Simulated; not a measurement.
A run of the program is set up as follows.

input.yaml

```yaml
crystal:
  lattice:
    - [2.4885700697, 1.4367765996, 7.997061]
    - [-2.4885700697, 1.4367765996, 7.997061]
    - [0.0, -2.8735531992, 7.997061]
  atoms:
    - { symbol: Ni, position: [0.5, 0.5, 0.5], spin: 1.0 }
    - { symbol: Ni, position: [0.33253333, 0.33253333, 0.33253333], spin: 1.0 }
    - { symbol: Ni, position: [0.66746667, 0.66746667, 0.66746667], spin: 1.0 }
    - { symbol: Ni, position: [0.5801995, 0.082655, 0.5801995], spin: 1.0 }
    - { symbol: Ni, position: [0.5801995, 0.5801995, 0.082655], spin: 1.0 }
    - { symbol: Ni, position: [0.082655, 0.5801995, 0.5801995], spin: 1.0 }
    - { symbol: Ni, position: [0.4198005, 0.917345, 0.4198005], spin: 1.0 }
    - { symbol: Ni, position: [0.4198005, 0.4198005, 0.917345], spin: 1.0 }
    - { symbol: Ni, position: [0.917345, 0.4198005, 0.4198005], spin: 1.0 }
    - { symbol: Ca, position: [0.0, 0.0, 0.0] }
    - { symbol: Ca, position: [0.14030533, 0.14030533, 0.14030533] }
    - { symbol: Ca, position: [0.85969467, 0.85969467, 0.85969467] }
hamiltonian:
  xc: pbe
  pseudopotentials: { kind: paw }
magnetization:
  spin_polarized: true
kpoints:
  mp_grid: { grid: [6, 6, 6] }
scf:
  occupations: { method: gaussian, width: 0.014 }
output:
  forces: true
  stress: true
  eigenvalues: true
  write_density: true
  write_potential: true
  elf: true
  volumetric_format: npy
```

Potentials or basis: built-in PAW.

Launch:

```sh
$ dft run input.yaml --threads 4 --pin off --max-ram 11264MiB --backend cpu --events-out ev --progress --plain --runs-dir out
```

(1) Estimate the absolute moment.

(2) Estimate the site moments.

## Answers

(1) 3.30 μB per cell.

(2) Ni +0.19, +0.37, +0.32; Ca -0.02, -0.03 μB.

Run time: the PBE single point behind this (12 atoms in its input) took 99 s on 4 threads of Intel Xeon at 2.5 GHz (Skylake/Cascade Lake), with a peak memory of 1.5 GiB. The host was shared with other jobs. The program was a development build.
